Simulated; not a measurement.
The system is TiPd.

```
CELL_PARAMETERS angstrom
2.81471 0.00000 0.00000
0.00000 2.81471 0.00000
0.00000 0.00000 3.86576
ATOMIC_POSITIONS crystal
Pd 0.50000 0.50000 0.50000
Ti 0.00000 0.00000 0.00000
```

The cell comes from a database or a generator and needn't be the stable form of this composition.

Program: an electronic-structure code. Alike in all runs: task projected density of states; potentials or basis built-in PAW; no spin polarisation; cell as given; k mesh 5 × 5 × 4; smearing fermi-dirac 0.05 eV; the mesh is coarse, so values aren't converged.

Order these runs on this cell by their pressure, lowest first.
A. level r2SCAN; cutoff (eV) 500
B. level LDA; cutoff (eV) 420
C. level PBEsol; cutoff (eV) 420

B (-9.3 GPa), C (-4.2 GPa), A (-0.3 GPa).

Caveats: all runs use coarse meshes; the PAW data sets come from PBE, with cores solved anew for the run's functional, which leaves a small shift of forces and pressure.

Timing: 3 timed runs behind this (inputs of 2 atoms) took 1.1 to 2.7 s of wall time each, on 2 threads of Arm Neoverse V1. The hosts were shared, so the times are rough. The program was a development build.
